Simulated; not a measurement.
Write the native input for the program that does the following.

* Task: phonons
* Functional: PBEsol
* Potentials or basis: built-in PAW
* Cutoff: 420 eV (not typed: the program's choice for these potentials)
* k mesh: 6 × 6 × 6
* Occupations: fermi-dirac, width 0.05 eV
* Spin: no spin polarisation

BiSe:

```
Bi Se
1.0
     0.00000    2.99500    2.99500
     2.99500    0.00000    2.99500
     2.99500    2.99500    0.00000
Bi Se
1 1
Direct
  0.00000 0.00000 0.00000
  0.50000 0.50000 0.50000
```

Measurements of this composition are mostly on another form, of space group No. 164.

The input as run:

input.yaml

```yaml
crystal:
  lattice:
    - [0.0, 2.995, 2.995]
    - [2.995, 0.0, 2.995]
    - [2.995, 2.995, 0.0]
  atoms:
    - { symbol: Bi, position: [0.0, 0.0, 0.0] }
    - { symbol: Se, position: [0.5, 0.5, 0.5] }
hamiltonian:
  xc: pbesol
  pseudopotentials: { kind: paw }
kpoints:
  mp_grid: { grid: [6, 6, 6] }
scf:
  occupations: { method: fermi_dirac, width: 0.05 }
phonons:
  method: dfpt
```

Potentials or basis: built-in PAW.

Command:

```sh
$ dft run input.yaml --threads 2 --pin off --max-ram 5632MiB --backend cpu --events-out ev --progress --plain --runs-dir out
```

It gave:

The band gap on the k mesh is none (metal or under the smearing width) and the highest phonon frequency at Γ is 136 cm⁻¹.

Caveat: spin-orbit coupling is left out, which moves the levels of the heavy elements.

Run time: 20 s on 2 threads of AMD EPYC 7R43 64-Core Processor (Zen 3), on a shared host, peak memory 0.48 GiB.
